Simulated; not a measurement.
Crystal: Mo2N.

```
CELL_PARAMETERS angstrom
-2.10000 2.10000 4.00000
2.10000 -2.10000 4.00000
2.10000 2.10000 -4.00000
ATOMIC_POSITIONS crystal
Mo 0.74200 0.74200 0.00000
Mo 0.49200 0.99200 0.50000
Mo 0.00800 0.50800 0.50000
Mo 0.25800 0.25800 0.00000
N 0.75000 0.25000 0.50000
N 0.00000 0.00000 0.00000
```

Base run:

| Item | Value |
| --- | --- |
| Program | unnamed code |
| Functional | r2SCAN |
| Potentials or basis | built-in PAW |
| Cutoff | 500 eV |
| Density cutoff | 2000 eV |
| k mesh | 9 × 9 × 9 |
| Occupations | fermi-dirac, width 0.05 eV |
| Spin | no spin polarisation |
| Hubbard terms | Mo d U = 8 eV |

Its results: band gap on the k mesh none (metal or under the smearing width); pressure 37.4 GPa; largest force 2.268 eV/Å.

Task: The run is repeated on the same cell with these changes: hubbard terms from Mo d U = 8 eV to Mo d U = 1 eV. What comes out?

Result: Band gap on the k mesh none (metal or under the smearing width); pressure 7.8 GPa; largest force 0.597 eV/Å.

Caveats: U without spin polarisation on a metal has little footing; the PAW data sets come from PBE, with cores solved anew for the run's functional, which leaves a small shift of forces and pressure; the pressure on the cell as given is tens of GPa (some runs); forces of over 1 eV/Å show positions far from the minimum, so gaps and moduli don't describe the material at rest (some runs).

Not every run made on this cell is shown here.

Timing: of two timed runs behind this (inputs of 6 atoms), the shorter took 55 s of wall time and the longer 3.3 min, on 2 threads of Arm Neoverse V1. Launch command: `dft run input.yaml --threads 2 --pin off --max-ram 5632MiB --backend cpu --events-out ev --progress --plain --runs-dir out`. The hosts were shared with other jobs. The program was a development build.
